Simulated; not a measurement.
A plane-wave DFT run (scalar-relativistic PAW potentials unless the input names others): input and command.

```yaml
crystal:
  lattice:
    - [0.0, 3.8483518425, 3.8483518425]
    - [3.8483518425, 0.0, 3.8483518425]
    - [3.8483518425, 3.8483518425, 0.0]
  atoms:
    - { symbol: Xx, position: [0.0, 0.0, 0.0] }
    - { symbol: Sr, position: [0.25, 0.25, 0.25] }
    - { symbol: Ir, position: [0.625, 0.625, 0.625] }
    - { symbol: Ir, position: [0.125, 0.625, 0.625] }
    - { symbol: Ir, position: [0.625, 0.625, 0.125] }
    - { symbol: Ir, position: [0.625, 0.125, 0.625] }
basis:
  ecutwfc: 500
kpoints:
  mp_grid: { grid: [8, 8, 8] }
hamiltonian:
  xc: r2scan
scf:
  occupations: { method: gaussian, width: 0.1 }
  max_iter: 75
output:
  forces: true
  eigenvalues: true
  stress: true
```

```bash
dft run input.yaml --threads 1 --pin off --max-ram 2560MiB --backend cpu --events-out ev --progress --plain --runs-dir out
```

What is wrong with this input?

The program refuses it, because of an unknown element (crystal.atoms[0].symbol: "Sr" → "Xx"). With the sound run's settings it is accepted.

Abridged log:
```
Error: YAML parse error: error: line 7 column 17: `Xx` is not an element symbol (H … Og, case-exact)
 --> <input>:7:17
  |
5 |     - [3.8483518425, 3.8483518425, 0.0]
6 |   atoms:
7 |     - { symbol: Xx, position: [0.0, 0.0, 0.0] }
  |                 ^ `Xx` is not an element symbol (H … Og, case-exact)
8 |     - { symbol: Sr, position: [0.25, 0.25, 0.25] }
9 |     - { symbol: Ir, position: [0.625, 0.625, 0.625] }
  |
```